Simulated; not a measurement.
Before relaxation, 1 SiH3Cl a cell, upright, over a bridge Ta-Ta site (Ta, Fm-3m (No. 225), (1 0 0) face):

```
Ta Si Cl H
1.0
     5.91368    0.00000    0.00000
     0.00000    5.91368    0.00000
     0.00000    0.00000   26.85641
Ta Si Cl H
16 1 1 3
Direct
  0.25000 0.25000 0.29788
  0.25000 0.75000 0.29788
  0.75000 0.25000 0.29788
  0.75000 0.75000 0.29788
  0.50000 0.50000 0.37573
  0.50000 0.00000 0.37573
  0.00000 0.50000 0.37573
  0.00000 0.00000 0.37573
  0.75000 0.75000 0.45882
  0.75000 0.25000 0.45882
  0.25000 0.75000 0.45882
  0.25000 0.25000 0.45882
  0.00000 0.00000 0.53428
  0.00000 0.50000 0.53428
  0.50000 0.00000 0.53428
  0.50000 0.50000 0.53428
  0.00000 0.25000 0.71948
  0.00000 0.25000 0.64152
  0.79939 0.37133 0.73773
  0.20537 0.36306 0.73773
  0.99522 0.01560 0.73773
```

Theory: DFT PBE+D3(BJ), scalar-relativistic, plane waves, PAW. Plane waves to 420 eV, a k mesh through Γ of 3×3×1 on the computed 21-atom cell and Gaussian smearing (0.10 eV); no spin polarisation. A dipole correction removes the field between periodic images along c.

Atoms 1, 2, 3, 4, 5, 6, 7, 8 (counted from 1) are held. The cell is fixed. Force threshold 0.04 eV/Å.

```tsv
step	E − E_final (eV)	largest force (eV/Å)
1	0.061	0.363
2	0.040	0.304
3	0.013	0.168
4	0.003	0.085
5	0.002	0.155
6	0.000	0.007
7	0.000	0.007
8	0.000	0.007
```

Question: What is the final structure?

Answer:
```
Ta Si Cl H
1.0
     5.91368    0.00000    0.00000
     0.00000    5.91368    0.00000
     0.00000    0.00000   26.85641
Ta Si Cl H
16 1 1 3
Direct
  0.25000 0.25000 0.29788
  0.25000 0.75000 0.29788
  0.75000 0.25000 0.29788
  0.75000 0.75000 0.29788
  0.50000 0.50000 0.37573
  0.50000 0.00000 0.37573
  0.00000 0.50000 0.37573
  0.00000 0.00000 0.37573
  0.75029 0.74999 0.45875
  0.75028 0.25000 0.45879
  0.24973 0.74999 0.45875
  0.24975 0.25000 0.45879
  0.00003 0.99952 0.53426
  0.00003 0.50031 0.53427
  0.50003 0.99989 0.53405
  0.50003 0.50023 0.53406
  0.99974 0.25030 0.73811
  0.99944 0.24943 0.66093
  0.79557 0.37375 0.75595
  0.20890 0.36529 0.75589
  0.99492 0.01169 0.75592
```

The end is the local minimum or symmetric point that this start leads to. The slab is only 6.3 Å thick, so the energy isn't converged with thickness.

Spin–orbit coupling is left out, which can shift energies with elements as heavy as these.

The reference crystal is the fcc form of Ta, which isn't its usual structure.

Cost: 1 run of about 15 core-minutes, on Arm Neoverse V1 (shared hosts).